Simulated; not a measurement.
Set up this calculation, as the native input.

```yaml
Task: band structure
Functional: PBEsol
Potentials_or_basis: built-in PAW
Cutoff: "420 eV (not typed: the program's choice for these potentials)"
k_mesh: 11 × 11 × 11
Occupations: fermi-dirac, width 0.05 eV
Spin: no spin polarisation
Path: "[[\"G\", \"X\", \"Y\", \"S\", \"G\", \"Z\", \"S1\", \"N\", \"P\", \"Y1\", \"Z\"], [\"X\", \"P\"]]"
Points_for_each_segment_of_the_path: 14
```

TaP:

```
CELL_PARAMETERS angstrom
-1.66250 1.66250 5.70070
1.66250 -1.66250 5.70070
1.66250 1.66250 -5.70070
ATOMIC_POSITIONS crystal
Ta 0.74958 0.74958 0.00000
Ta 0.49958 0.99958 0.50000
P 0.16642 0.16642 0.00000
P 0.91642 0.41642 0.50000
```

The cell is a database's computed one.

These files were run (other wordings do the same):

input.yaml

```yaml
crystal:
  lattice:
    - [-1.6624996, 1.6624996, 5.70069652]
    - [1.6624996, -1.6624996, 5.70069652]
    - [1.6624996, 1.6624996, -5.70069652]
  atoms:
    - { symbol: Ta, position: [0.74958442, 0.74958442, 0.0] }
    - { symbol: Ta, position: [0.49958442, 0.99958442, 0.5] }
    - { symbol: P, position: [0.16641757, 0.16641757, 0.0] }
    - { symbol: P, position: [0.91641757, 0.41641757, 0.5] }
hamiltonian:
  xc: pbesol
  pseudopotentials: { kind: paw }
kpoints:
  mp_grid: { grid: [11, 11, 11] }
  band_path:
    path:
      - [[0.0, 0.0, 0.0], [-0.5, 0.5, 0.0], [-0.5, 0.5, -0.0425243085], [-0.2712621542, 0.2712621542, -0.2712621542], [0.0, 0.0, 0.0], [0.5, 0.5, -0.5], [0.2712621542, 0.7287378458, -0.7287378458], [0.0, 0.5, -0.5], [-0.25, 0.75, -0.25], [0.0425243085, 0.9574756915, -0.5], [0.5, 0.5, -0.5]]
      - [[-0.5, 0.5, 0.0], [-0.25, 0.75, -0.25]]
    npoints: 14
scf:
  occupations: { method: fermi_dirac, width: 0.05 }
  n_extra_bands: 10
output:
  forces: true
  stress: true
  eigenvalues: true
  fatbands: false
  write_density: true
  write_potential: true
  elf: true
  volumetric_format: npy
```

Potentials or basis: built-in PAW.

The run is started by

```console
$ dft run input.yaml --threads 2 --pin off --max-ram 5632MiB --backend cpu --events-out ev --progress --plain --runs-dir out
```

Results of the run:

The pressure is -4.2 GPa. The largest force is 0.013 eV/Å and the band gap on the k mesh is none (metal or under the smearing width).

Caveat: spin-orbit coupling is left out, which moves the levels of the heavy elements; the PAW data sets come from PBE, with cores solved anew for the run's functional, which leaves a small shift of forces and pressure.

It took 6.2 s on 2 threads of AMD EPYC 9R45 96-Core Processor (Zen 5) (shared host), peak memory 0.58 GiB.
